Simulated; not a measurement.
**Mg2C3: competing structures**

All numbers below come from DFT PBE, scalar-relativistic, plane waves, PAW. Settings: cutoff 420 eV, Γ-centred meshes no coarser than 0.19 Å⁻¹ for metals and 0.3 Å⁻¹ for insulators (2π included), Gaussian smearing.

All energies are static (0 K, no zero-point motion). The comparison covers the computed candidates alone. For metals, differences of a few meV/atom aren't resolved. No run is spin-polarised.

```tsv
#	started from	space group	atoms	V (Å³/atom)	ΔE (meV/atom)	gap on mesh (eV)
1	database cell	Pnnm (No. 58)	10	12.8	0	1.66
2	database cell	C2/m (No. 12)	5	11.0	52	1.62
3	corundum type, changed	R-3c (No. 167)	10	12.0	533	0.00
4	sites of a reported La2O3 cell, changed	P321 (No. 150)	5	11.7	554	0.00
5	a random cell	Fmm2 (No. 42)	5	11.1	588	0.00
6	A-type sesquioxide type, changed	P-3m1 (No. 164)	5	9.5	702	0.00
```

The lowest structure: Space group Pnnm (No. 58), orthorhombic, a = 5.293 Å, b = 6.448 Å, c = 3.739 Å. Mg has 4 C at 2.20–2.32 Å and 1 C at 2.47 Å (next C at 2.71 Å); around C on Wyckoff site g (4 atoms of the primitive cell) lie 1 C at 1.33 Å; C on Wyckoff site c (2 atoms of the primitive cell) has 2 C at 1.33 Å. Its energy against the elements is 0.168 eV/atom, so it is unstable even against them. Formation energies are uncorrected and refer to the lowest elemental structures computed at the same level.

```
Mg C
1.0
     5.29331    0.00000    0.00000
     0.00000    6.44768    0.00000
     0.00000    0.00000    3.73852
Mg C
4 6
Direct
  0.89221 0.20834 0.50000
  0.10779 0.79166 0.50000
  0.39221 0.29166 0.00000
  0.60779 0.70834 0.00000
  0.70628 0.88203 0.50000
  0.29372 0.11797 0.50000
  0.20628 0.61797 0.00000
  0.79372 0.38203 0.00000
  0.00000 0.50000 0.00000
  0.50000 0.00000 0.50000
```

The second: Space group C2/m (No. 12), monoclinic, a = 4.817 Å, b = 4.695 Å, c = 5.041 Å, β = 104.5°. Mg is coordinated by 5 C at 2.24–2.38 Å and 1 C at 2.54 Å (next C at 2.82 Å); around C on Wyckoff site i (2 atoms of the primitive cell) lie 1 C at 1.33 Å; C on Wyckoff site d (1 atom of the primitive cell) has 2 C at 1.33 Å.

(1) Which structure would take over first under pressure, if all were incompressible?

## Answers

(1) Number 2, C2/m (No. 12), has the least ΔE/ΔV: 52 meV/atom over 12.76 − 11.04 Å³/atom, about 4.8 GPa. This crude estimate ignores compression.

Cost: 11 of the runs behind this (inputs of 2 to 10 atoms) took 2.5 s to 3.1 min of wall time each (median 57 s), on one thread of various Arm Neoverse and Intel Xeon processors (where recorded). Launch command of the longest: `dft run input.yaml --threads 1 --pin off --max-ram 2560MiB --backend cpu --events-out ev --progress --plain --runs-dir out`. Some hosts were shared with other jobs. The program was a development build.
